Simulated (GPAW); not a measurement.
The system is CdS (Hawleyite).

```
CELL_PARAMETERS angstrom
0.00000 2.95488 2.95488
2.95488 0.00000 2.95488
2.95488 2.95488 0.00000
ATOMIC_POSITIONS crystal
Cd 0.00000 0.00000 0.00000
S 0.25000 0.25000 0.25000
```

The cell isn't the ideal one: volume scaled by 1.04.

```yaml
Program: GPAW 26.7.0
Task: relaxation of cell and atoms
Functional: TASK
Potentials_or_basis: GPAW PAW data sets (gpaw-data 1.2.1)
Cutoff: 600 eV
Basis: pw
k_mesh: 6 × 6 × 6
Occupations: fermi-dirac, width 0.05 eV
Spin: no spin polarisation
```

At the start: pressure 3.9 GPa; volume 25.80 Å³/atom.

Task: How do energy, volume and symmetry change on relaxing?

Result: Over 4 steps the energy falls by 22.4 meV/atom and the volume is 27.70 Å³/atom (+7.4 %); space group F-43m (No. 216, to 0.05 Å).

The path:
```
step  energy change (eV)  largest force (eV/Å)  pressure (GPa)  volume (Å³)
   1              0.0000                0.0000            3.90        51.60
   2             -0.0154                0.0000            3.07        52.30
   3             -0.0446                0.0000            0.22        55.17
   4             -0.0448                0.0000            0.02        55.41
```

Final structure:
```yaml
crystal:
  lattice:
    - [0.00000, 3.02588, 3.02588]
    - [3.02588, 0.00000, 3.02588]
    - [3.02588, 3.02588, 0.00000]
  atoms:
    - { symbol: Cd, position: [0.00000, 0.00000, 0.00000] }
    - { symbol: S, position: [0.25000, 0.25000, 0.25000] }
```

Caveat: the real-space grid changes only in steps as the cell moves; the PAW data sets were made with another functional, which shifts forces and pressure a little.

Timing: the TASK cell relaxation behind this (2 atoms in its input) took 2.2 min on one thread of Intel Xeon 6975P-C (Granite Rapids). The host was shared, so the time is rough.
